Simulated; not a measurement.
AlN: the change of pressure with volume per atom

All results are calculated. Periodic Kohn-Sham DFT of a crystal at fixed atoms; pressure and stress are positive in compression; the energy is the free energy less that of spherical unpolarised free atoms; site moments are those in the method's own spheres, positive along +z.

Cell of the first row (space group Fm-3m, No. 225):
```
CELL_PARAMETERS angstrom
0.00000 1.93760 1.93760
1.93760 0.00000 1.93760
1.93760 1.93760 0.00000
ATOMIC_POSITIONS crystal
Al 0.00000 0.00000 0.00000
N 0.50000 0.50000 0.50000
```

Settings of every row: method frozen-core PAW; functional PBE; relativity scalar; k mesh 10x10x10; filling fermi-dirac; smearing width 0.02 eV; wave cutoff 420 eV; paw set soft_2.

Atom start moment: 0 on all atoms.

| row | volume per atom (Å³) | pressure (GPa) |
| --- | --- | --- |
| 1 | 7.275 | 49.699 |
| 2 | 7.429 | 40.89 |
| 3 | 7.584 | 32.87 |
| 4 | 7.662 | 29.135 |
| 5 | 7.739 | 25.562 |
| 6 | 7.816 | 22.156 |
| 7 | 7.894 | 18.9 |
| 8 | 7.932 | 17.326 |
| 9 | 8.048 | ? |
| 10 | 8.203 | 7.283 |

Question: what pressure should row 9 give?

Worked fit of pressure. Take u = (V_r/V)^(2/3) − 1 with V_r = 7.739 Å³ an atom, which is twice the finite (Eulerian) strain; such expansions in the strain, on which the Birch-Murnaghan equation of state is built, carry the rest volume and the bulk modulus. The shown rows have u = 0.04208, 0.02763, 0.01358, 0.00669, 0, -0.00658, -0.01313, -0.01629, -0.03807. Least squares give pressure = 25.557 + 524.103 × u + 1165.32 × u² GPa; a straight line predicts inner rows, each left out in turn, worse (root mean square 0.49 against 0.026 GPa). The rows lie off it by 0.024, -0.038, -0.019, 0.020, 0.005, -0.003, 0.024, -0.003, -0.010 (root mean square 0.02 GPa). The withheld row has u = -0.02576, so the fit gives 25.557 + 524.103 × (-0.02576) + 1165.32 × (-0.02576)² = 12.829 GPa.

The calculation gave 12.819 GPa. The fit lies 0.010 GPa (0.024 % of the column's range) above it; its largest miss of a shown row is 0.038 GPa.

Time and hardware: 10 timed runs behind this (inputs of 2 atoms) took 0.82 to 9.9 s of wall time each (median 0.84 s), on one thread of Intel Xeon 6975P-C (Granite Rapids). Launch command: `dft run input.yaml --threads 1 --pin off --max-ram 3072MiB --backend cpu --events-out ev --progress --plain --runs-dir out`. The hosts were shared with other jobs. The program was a development build.
